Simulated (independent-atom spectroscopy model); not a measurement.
Data sheet for PRu from an independent-atom model

Density 8.117 g/cm³ (from a DFT-relaxed cell); formula mass 132 g/mol; mass fractions P 23.5 %, Ru 76.5 %.

**Photoelectron survey.** Peak areas are calculated for a homogeneous solid (computed cross sections, dipole angular factors, TPP-2M paths, tabulated binding energies of the elements, no chemical shifts). The TPP-2M gap parameter is set to 0, which shortens the paths if the solid is an insulator. The tabulated P 2p energy lies about 5 eV above that of elemental phosphorus, near the values of phosphates. At this photon energy non-dipole terms are ignored and TPP-2M is extrapolated. Listed are full shells bound by more than 14 eV, with kinetic energy above 150 eV and area above 1 % of the strongest (a doublet is listed only if both partners pass the cuts on binding and kinetic energy, and then whole if its stronger partner passes 1 %); Auger lines and the 2s levels of N, O and F are left out, and shallow levels are bands in real solids.

Conditions: photon energy 2984.3 eV, 54.7° between source and analyser.

```
binding energy (eV)  assignment  relative intensity
               16.2        P 3s                 1.4
               43.2    Ru 4p3/2                15.4
               46.3    Ru 4p1/2                 8.3
               75.0       Ru 4s                 9.5
              135.3     P 2p3/2                 5.1
              136.2     P 2p1/2                 2.6
              189.3        P 2s                14.8
              280.0    Ru 3d5/2                48.3
              284.2    Ru 3d3/2                33.7
              461.5    Ru 3p3/2                90.6
              483.3    Ru 3p1/2                47.9
              586.1       Ru 3s                43.7
             2145.5        P 1s               100.0
```

**Core-loss edges.** Simulated for a thin specimen: atoms × partial cross section (first Born approximation, Dirac-Hartree-Slater continuum), single scattering, no white lines or giant resonances. The tabulated P 2p energy lies about 5 eV above that of elemental phosphorus, near the values of phosphates. Listed are K, p, d and f edges from 35 to 3200 eV; where a pair is split by more than 0.35 of the window only the lower edge is given, and overlap of windows is ignored.

Conditions: 200 keV beam, collection semi-angle 20 mrad, window 100 eV.

```tsv
edge (eV)	assignment	relative intensity	cross section (b)
43	Ru N2,3	100.0	99900
135	P L2,3	67.4	67400
280	Ru M4,5	22.2	22200
462	Ru M2,3	2.8	2840
2146	P K	0.063	62.6
2838	Ru L3	0.061	60.6
```

**X-ray fluorescence.** Simulated primary fluorescence of a thick homogeneous sample (Sherman equation, xraylib cascade cross sections); no secondary enhancement or detector response. Only a fixed set of main lines is modelled (Kα, Kβ; from Sc Lℓ, Lη, Lα, Lβ1-4,6,15, Lγ1-3; from Gd Mα and Mβ, which are rough), and Siegbahn partners within 80 eV are merged at their weighted mean. Lines under 1 keV or 0.3 % are left out.

Conditions: 12 keV photons, incidence 60°, take-off 40° from the surface.

```tsv
energy (keV)	assignment	relative intensity	depth (μm)
2.010	P Kα1,2	30.5	0.83
2.136	P Kβ1,3	1.6	0.96
2.253	Ru Lℓ	2.8	0.66
2.382	Ru Lη	0.96	0.75
2.558	Ru Lα1,2	100.0	0.89
2.683	Ru Lβ1	41.2	0.99
2.755	Ru Lβ3,4	19.0	1.1
2.763	Ru Lβ6	0.81	1.1
2.836	Ru Lβ2,15	7.0	1.1
2.965	Ru Lγ1	1.3	0.56
3.181	Ru Lγ2,3	1.5	0.51
```

The depth is the 1/e sampling depth of each line in this geometry.

**Photon attenuation.** Calculated by the mixture rule from the Elam, Ravel and Sieber tables (narrow beam).

```
hν (keV)  μ/ρ (cm²/g)  half-value layer (mm)  photo (%)  coherent (%)  incoherent (%)
    1.68         1418               0.000602       99.6           0.4             0.0
    10.3        77.91                 0.0110       97.4           2.5             0.1
      40        11.30                 0.0756       96.1           2.8             1.1
      50        6.178                  0.138       94.4           3.6             2.0
   59.54        3.852                  0.222       92.4           4.3             3.3
      80        1.750                  0.488       87.2           5.7             7.1
     150       0.3893                   2.19       62.5           8.3            29.1
     245       0.1710                   4.99       34.2           7.6            58.2
     300       0.1350                   6.33       24.4           6.5            69.1
     511      0.08753                   9.76        9.0           3.6            87.4
```
